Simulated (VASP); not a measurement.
Runs of VASP 6.6.1 on CdAg. It takes space group Pm-3m (No. 221, cubic). The conventional cell has a = 3.330 Å, b = 3.330 Å, c = 3.330 Å, α = 90.00°, β = 90.00°, γ = 90.00°. Around Cd (site symmetry m-3m) lie 8 Ag at 2.88 Å. Around Ag (site symmetry m-3m) lie 8 Cd at 2.88 Å. 

```tsv
task	cell	gap on the mesh (eV)	pressure (GPa)
electric field gradients	volume scaled by 1.02, PAW files	none	(a)
electric field gradients	as given	none	4.8
single point	as given	none	4.8
electric field gradients	volume scaled by 0.9405, PAW files	none	12.0
```

Alike in all rows: level PBE; potentials or basis VASP PAW PBE potentials, release 64 (Cd, Ag); no spin polarisation; k mesh 12 × 12 × 12; cutoff (eV) 520; smearing fermi-dirac 0.05 eV.

Question: Estimate the missing entries.

Answer: (a) 2.9.

A k mesh can miss the band edges, and the runs leave out spin-orbit coupling on Ag, Cd.

A gap of «none» marks a metal or a gap under the smearing width.

Time and hardware: 4 timed runs behind this (inputs of 2 atoms) took 15 to 32 s of wall time each, on one MPI rank of Intel Xeon Platinum 8559C (Emerald Rapids). Among them: PBE single point, 26 s. Launch command: `mpirun -np 1 vasp_std > vasp.out`. The hosts were shared with other jobs, which can slow a run.
